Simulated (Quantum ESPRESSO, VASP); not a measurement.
## SiC: highest zone-centre phonon by level of theory

```
Si C
1.0
     0.00000    2.17900    2.17900
     2.17900    0.00000    2.17900
     2.17900    2.17900    0.00000
Si C
1 1
Cartesian
  0.0000 0.0000 0.0000
  3.2685 3.2685 3.2685
```

```csv
rung,level,program and potentials,cutoff (eV),k mesh,smearing,task,highest zone-centre phonon (cm⁻¹),notes
LDA,LDA,"VASP, LDA PAW files C, Si, 520 eV",520,10 × 10 × 10,fermi-dirac 0.05,Born charges and dielectric tensor,780,-
LDA,LDA,"VASP, LDA PAW files C, Si, 600 eV",600,7 × 7 × 7,fermi-dirac 0.05,phonons,797,cell relaxed first (10.15 Å³/atom)
GGA,PBE,"Quantum ESPRESSO, GBRV 1.5 PBE",612,"6 × 6 × 6, shifted",fermi-dirac 0.05,phonons,776,cell relaxed first (10.49 Å³/atom)
GGA,PBE,"Quantum ESPRESSO, PseudoDojo 0.4.1 SR PBE standard",1116,"6 × 6 × 6, shifted",fermi-dirac 0.05,phonons and Raman activities,777,cell relaxed first (10.50 Å³/atom)
GGA,PBE,"Quantum ESPRESSO, SSSP 1.3 efficiency PBE",748,"6 × 6 × 6, shifted",fermi-dirac 0.05,phonons,776,cell relaxed first (10.51 Å³/atom)
GGA,PBE,"VASP, PBE PAW files C, Si, 520 eV",520,10 × 10 × 10,fermi-dirac 0.05,Born charges and dielectric tensor,788,-
GGA + dispersion,PBE+D2,"Quantum ESPRESSO, PseudoDojo 0.4.1 SR PBE standard",1116,"6 × 6 × 6, shifted",fermi-dirac 0.05,phonons,793,cell relaxed first (10.32 Å³/atom)
GGA + dispersion,PBE+D3(BJ),"Quantum ESPRESSO, PseudoDojo 0.4.1 SR PBE standard",1116,"6 × 6 × 6, shifted",fermi-dirac 0.05,phonons,796,cell relaxed first (10.28 Å³/atom)
GGA,RPBE,"Quantum ESPRESSO, PseudoDojo 0.4.1 SR PBE standard",1116,"6 × 6 × 6, shifted",fermi-dirac 0.05,phonons,774,potentials made for PBE; cell relaxed first (10.54 Å³/atom)
GGA,WC,"Quantum ESPRESSO, GBRV 1.5 PBE",612,"6 × 6 × 6, shifted",fermi-dirac 0.05,phonons,785,potentials made for PBE; cell relaxed first (10.39 Å³/atom)
GGA,WC,"Quantum ESPRESSO, PseudoDojo 0.4.1 SR PBE standard",1116,"6 × 6 × 6, shifted",fermi-dirac 0.05,phonons,784,potentials made for PBE; cell relaxed first (10.41 Å³/atom)
GGA,revPBE,"Quantum ESPRESSO, GBRV 1.5 PBE",612,"6 × 6 × 6, shifted",fermi-dirac 0.05,phonons,773,potentials made for PBE; cell relaxed first (10.53 Å³/atom)
non-local van der Waals functional,rPW86PBE+rVV10,"Quantum ESPRESSO, PseudoDojo 0.4.1 SR PBE standard",1116,"6 × 6 × 6, shifted",fermi-dirac 0.05,phonons,762,potentials made for PBE; cell relaxed first (10.71 Å³/atom)
non-local van der Waals functional,rev-vdW-DF2,"Quantum ESPRESSO, PseudoDojo 0.4.1 SR PBE standard",1116,"6 × 6 × 6, shifted",fermi-dirac 0.05,phonons,779,potentials made for PBE; cell relaxed first (10.50 Å³/atom)
non-local van der Waals functional,vdW-DF-cx,"Quantum ESPRESSO, GBRV 1.5 PBE",612,"6 × 6 × 6, shifted",fermi-dirac 0.05,phonons,785,potentials made for PBE; cell relaxed first (10.41 Å³/atom)
non-local van der Waals functional,vdW-DF-cx,"Quantum ESPRESSO, PseudoDojo 0.4.1 SR PBE standard",1116,"6 × 6 × 6, shifted",fermi-dirac 0.05,phonons,792,potentials made for PBE
meta-GGA + dispersion,SCAN+D3(zero damping),"VASP, PBE PAW files C_GW, Si_GW, 680 eV",680,7 × 7 × 7,fermi-dirac 0.1,phonons,804,potentials made for PBE; cell relaxed first (10.25 Å³/atom)
meta-GGA,r2SCAN,"VASP, PBE PAW files C, Si, 600 eV",600,7 × 7 × 7,gaussian 0.05,phonons,799,potentials made for PBE; cell relaxed first (10.32 Å³/atom)
```

All rows: no spin polarisation. Smearing widths are in eV. The cell comes from a database and isn't always the measured one. Meshes differ between rows, which moves values too. All levels ran on this one cell, unrelaxed unless noted. Frequencies are at q = 0 without the long-range field, so in polar crystals they are those of transverse modes; the cell's volume weighs on them. Meshes are those of the run's cell of 2 atoms unless a note names another. Runs on faulty files, with rough fits or with known faults for this quantity aren't shown. No row holds spin-orbit coupling.

By rung: LDA 780; LDA in relaxed cells 797; GGA in relaxed cells 773 to 785; GGA 788; GGA + dispersion in relaxed cells 793 to 796; non-local van der Waals functional in relaxed cells 762 to 785; non-local van der Waals functional 792; meta-GGA + dispersion in relaxed cells 804; meta-GGA in relaxed cells 799 (cm⁻¹).

Time and hardware: timed runs behind this, on one thread of various Arm Neoverse and Intel Xeon processors. Among them: RPBE phonon run in Quantum ESPRESSO, 56 s on one thread; PBE phonon run in Quantum ESPRESSO (2 runs), 55 to 64 s each on one thread; PBE+D2 phonon run in Quantum ESPRESSO, 1.8 min on one thread; vdW-DF-cx phonon run in Quantum ESPRESSO (2 runs), 4.6 to 4.8 min each on one thread. This isn't a like-for-like benchmark. The hosts were shared with other jobs, which can slow a run. Quantum ESPRESSO was version 7.5.
